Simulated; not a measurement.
Molecular dynamics on a 1×2×2 supercell (20 atoms) of AgNbO3 (Pm-3m), relaxed with r2SCAN. Forces come from r2SCAN in a plane-wave code: a Langevin thermostat at fixed volume, 800 K, steps of 1.5 fs. Classical nuclei, no spin polarisation; a few dozen steps show the first response, not equilibrium.

```yaml
crystal:
  lattice:
    - [3.9614601412, 0.0, 0.0]
    - [0.0, 7.9229202823, 0.0]
    - [0.0, 0.0, 7.9229202823]
  atoms:
    - { symbol: Nb, position: [0.0, 0.0, 0.0] }
    - { symbol: Ag, position: [0.5, 0.25, 0.25] }
    - { symbol: O, position: [0.5, 0.0, 0.0] }
    - { symbol: O, position: [0.0, 0.25, 0.0] }
    - { symbol: O, position: [0.0, 0.0, 0.25] }
    - { symbol: Nb, position: [0.0, 0.0, 0.5] }
    - { symbol: Ag, position: [0.5, 0.25, 0.75] }
    - { symbol: O, position: [0.5, 0.0, 0.5] }
    - { symbol: O, position: [0.0, 0.25, 0.5] }
    - { symbol: O, position: [0.0, 0.0, 0.75] }
    - { symbol: Nb, position: [0.0, 0.5, 0.0] }
    - { symbol: Ag, position: [0.5, 0.75, 0.25] }
    - { symbol: O, position: [0.5, 0.5, 0.0] }
    - { symbol: O, position: [0.0, 0.75, 0.0] }
    - { symbol: O, position: [0.0, 0.5, 0.25] }
    - { symbol: Nb, position: [0.0, 0.5, 0.5] }
    - { symbol: Ag, position: [0.5, 0.75, 0.75] }
    - { symbol: O, position: [0.5, 0.5, 0.5] }
    - { symbol: O, position: [0.0, 0.75, 0.5] }
    - { symbol: O, position: [0.0, 0.5, 0.75] }
kpoints:
  mp_grid: { grid: [4, 2, 2] }
hamiltonian:
  xc: r2scan
scf:
  occupations: { method: fermi_dirac, width: 0.069 }
md:
  ensemble: nvt_langevin
  temperature: 800
  timestep: 1.5
  n_steps: 30
  initial_velocities: maxwell_boltzmann
  seed: 6151
```

Command: `dft run input.yaml --threads 4 --pin off --max-ram 4608MiB --backend cpu --events-out ev --progress --plain --runs-dir out`. It ended after 7.6 min on 4 threads of Arm Neoverse N1 (shared host), load about 0.8 per core; peak host memory 1.7 GiB.

```
step  t (fs)  T (K)  free energy F from step 0 (meV/atom)  kinetic energy (meV/atom)  largest force (eV/Å)
   0       0    760                                   0.0                       98.2                  0.00
   1     1.5    785                                   0.7                      101.5                  0.40
   2       3    718                                   2.6                       92.8                  0.77
   3     4.5    734                                   5.5                       94.9                  1.17
   4       6    749                                   9.4                       96.8                  1.61
   5     7.5    762                                  14.1                       98.6                  2.03
   6       9    697                                  18.9                       90.1                  2.37
   7    10.5    636                                  23.3                       82.2                  2.62
   8      12    625                                  27.1                       80.8                  2.74
   9    13.5    611                                  30.1                       79.0                  2.74
  10      15    519                                  32.3                       67.1                  2.58
  11    16.5    496                                  33.6                       64.1                  2.79
  12      18    469                                  34.3                       60.6                  2.92
  13    19.5    494                                  34.4                       63.9                  2.95
  14      21    554                                  34.7                       71.6                  2.90
  15    22.5    523                                  35.2                       67.6                  2.78
  16      24    568                                  35.4                       73.4                  2.57
  17    25.5    570                                  35.8                       73.6                  2.50
  18      27    563                                  36.5                       72.8                  2.55
```

The temperature starts at 760 K, is lowest at step 12 (469 K, 18 fs) and ends at 563 K. The thermostat hasn't had time to restore it. The atoms start on their lattice sites with kinetic energy alone, so much of it first passes into potential energy. By the last step the atoms have moved 0.17 Å in the root mean square, the drift of the whole cell taken out, 0.32 Å at most. The job's limit cut the run after 18 of 30 steps.

Positions (Å) and forces (eV/Å) at step 18:
```
Nb   0.118   0.057  -0.047     0.032  -1.698   1.902
Ag   1.998   2.000   2.002     0.035  -0.204   0.070
O    2.016   0.118   0.061    -0.481   0.481  -0.120
O    0.213   2.120  -0.188    -0.718  -1.372  -0.042
O    0.046   0.064   2.014    -0.335   0.479  -0.251
Nb  -0.050  -0.061   4.037     0.285  -0.480  -2.028
Ag   1.885   2.000   5.976     0.288  -0.007  -0.225
O    1.931   0.135   4.055    -0.818  -0.240   0.019
O   -0.162   2.042   4.035     0.141  -1.080  -0.199
O   -0.207  -0.019   5.945     0.613   0.319   0.097
Nb   0.086   3.965  -0.040    -0.092   1.573   0.267
Ag   1.896   5.830   1.903     0.199   0.348   0.104
O    1.985   4.189   0.021     0.393  -0.193  -0.181
O   -0.120   6.085  -0.084     0.833   0.270   0.254
O    0.211   3.938   1.914    -1.069  -0.110   1.263
Nb   0.046   3.876   3.992     0.058   0.553  -0.263
Ag   1.973   5.935   5.884     0.002  -0.079   0.173
O    1.901   3.847   4.129     0.097   0.473  -0.311
O   -0.155   5.927   3.869     0.053   0.764   0.057
O   -0.169   4.082   5.953     0.484   0.206  -0.588
```
